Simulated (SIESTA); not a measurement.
Si:

```
CELL_PARAMETERS angstrom
-1.62691 1.62691 1.32033
1.62691 -1.62691 1.32033
1.62691 1.62691 -1.32033
ATOMIC_POSITIONS crystal
Si 0.00000 0.00000 0.00000
```

This isn't the form of Si at room conditions, which is diamond.

| Property | Result |
| --- | --- |
| Program | SIESTA 5.4.2 |
| Task | relaxation of cell and atoms |
| Functional | PBE |
| Potentials or basis | PseudoDojo 0.4 standard (PBE files) |
| Basis | DZ (energy shift 0.003 Ry) |
| Grid cutoff | 500 Ry |
| Energy shift | 0.003 Ry |
| k mesh | 9 × 9 × 9 |
| Occupations | fermi-dirac, width 0.05 eV |
| Spin | no spin polarisation |

At the start: pressure 26.5 GPa; volume 13.98 Å³/atom.

Task: How do energy, volume and symmetry change on relaxing?

Result: Over 19 steps the energy falls by 313.8 meV/atom and the volume is 17.77 Å³/atom (+27.1 %); space group I4/mmm (No. 139, to 0.05 Å).

Step by step:
```csv
step,energy change (eV),largest force (eV/Å),pressure (GPa),volume (Å³)
1,0.0000,0.0000,26.45,13.98
2,-0.0779,0.0000,23.52,14.46
3,-0.1716,0.0000,17.54,15.17
4,-0.2399,0.0000,11.55,15.91
5,-0.2819,0.0000,6.18,16.67
6,-0.3001,0.0000,1.70,17.45
7,-0.2988,0.0000,-1.72,18.25
8,-0.3015,0.0000,-0.12,17.85
9,-0.3022,0.0000,0.48,17.72
10,-0.3099,0.0000,1.19,17.58
11,-0.3110,0.0000,1.68,17.43
12,-0.3124,0.0000,1.42,17.48
13,-0.3086,0.0000,1.50,17.44
14,-0.3125,0.0000,1.43,17.48
15,-0.3132,0.0000,0.93,17.58
16,-0.3135,0.0000,0.18,17.72
17,-0.3135,0.0000,0.24,17.71
18,-0.3135,0.0000,-0.34,17.86
19,-0.3138,0.0000,0.00,17.77
```

Final structure:
```
CELL_PARAMETERS angstrom
-1.70253 1.70121 1.53388
1.70121 -1.70253 1.53388
1.70270 1.70270 -1.53551
ATOMIC_POSITIONS crystal
Si 0.00000 0.00000 0.00000
```

Caveat: the basis has no polarisation orbitals; the volume moved by over 15 %; the basis of atomic orbitals isn't converged, which shifts pressures, moduli and gaps.

Cost: the PBE cell relaxation behind this took 62 s (wall time) on one thread of Intel Xeon 6975P-C (Granite Rapids). Command: `siesta < Si.fdf > Si.out 2>&1`. The host was shared, so the time is rough.
